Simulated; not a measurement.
Structure: Ba₂NCl (R-3m) from a database of computed structures, at its r2SCAN minimum. It is trigonal, R-3m (No. 166); a = 4.103 Å, c = 22.870 Å in the conventional setting, 27.79 Å³ an atom. Ba is surrounded by 3 N at 2.79 Å and 3 Cl at 3.33 Å; N is surrounded by 6 Ba at 2.79 Å; Cl is surrounded by 6 Ba at 3.33 Å.

```cif
data_structure
_symmetry_space_group_name_H-M 'R-3m:H'
_symmetry_Int_Tables_number 166
_cell_length_a 4.1031
_cell_length_b 4.1031
_cell_length_c 22.8702
_cell_angle_alpha 90.000
_cell_angle_beta 90.000
_cell_angle_gamma 120.000
_cell_volume 333.45
loop_
_atom_site_label
_atom_site_type_symbol
_atom_site_symmetry_multiplicity
_atom_site_Wyckoff_symbol
_atom_site_fract_x
_atom_site_fract_y
_atom_site_fract_z
_atom_site_occupancy
Ba1 Ba 6 c 0.33333 0.66667 0.89771 1
N1 N 3 b 0.66667 0.33333 0.83333 1
Cl1 Cl 3 a 0.00000 0.00000 0.00000 1
```

3 runs of a plane-wave code on this cell differ in the functional (and in the settings that go with it). Levels are in eV from each run's valence top; v1 is the last filled band, c1 the first empty one.

Run A, mean stress 0.0 GPa (compression positive):

| point | v4 | v3 | v2 | v1 | c1 | c2 |
| --- | --- | --- | --- | --- | --- | --- |
| Γ | -4.20 | -1.18 | -0.66 | -0.66 | 2.20 | 3.01 |
| T | -4.19 | -1.40 | -0.73 | -0.73 | 2.88 | 3.25 |
| H₂ | -4.80 | -0.37 | -0.32 | -0.19 | 3.04 | 3.10 |
| L | -4.39 | -0.93 | -0.38 | -0.11 | 1.85 | 3.07 |

Run B, mean stress -3.3 GPa (compression positive):

| point | v4 | v3 | v2 | v1 | c1 | c2 |
| --- | --- | --- | --- | --- | --- | --- |
| Γ | -3.75 | -1.21 | -0.63 | -0.63 | 1.59 | 2.60 |
| T | -3.74 | -1.49 | -0.71 | -0.71 | 2.45 | 2.80 |
| H₂ | -4.38 | -0.40 | -0.36 | -0.18 | 2.69 | 2.72 |
| L | -3.95 | -1.01 | -0.37 | -0.12 | 1.52 | 2.73 |

Run C, mean stress +0.6 GPa (compression positive):

| point | v4 | v3 | v2 | v1 | c1 | c2 |
| --- | --- | --- | --- | --- | --- | --- |
| Γ | -3.85 | -1.17 | -0.62 | -0.62 | 1.81 | 2.77 |
| T | -3.83 | -1.42 | -0.70 | -0.70 | 2.65 | 2.93 |
| H₂ | -4.44 | -0.38 | -0.34 | -0.17 | 2.81 | 2.81 |
| L | -4.04 | -0.96 | -0.37 | -0.12 | 1.61 | 2.88 |

Q: Match the runs to LDA, PBE, r2SCAN.

A: A is r2SCAN, B is LDA, C is PBE. In order of the gap: LDA 0.95, PBE 1.07, r2SCAN 1.26 eV. The stress vanishes for r2SCAN, which relaxed the cell.

Calculated for a static, non-magnetic cell.

Spin-orbit coupling is left out.

Wall times with 4 atoms in the input: LDA single point, 4.5 s; PBE band structure, 5.6 s; PBE relaxation, 11 s; r2SCAN single point, 12 s; r2SCAN relaxation, 34 s. They ran on 2 threads of Arm Neoverse V2. Launch command: `dft run input.yaml --threads 2 --pin off --max-ram 2211MiB --backend cpu --events-out ev --progress --plain --runs-dir out`. The times give a sense of scale, and aren't a controlled comparison. The hosts were shared, and the program was a development build.
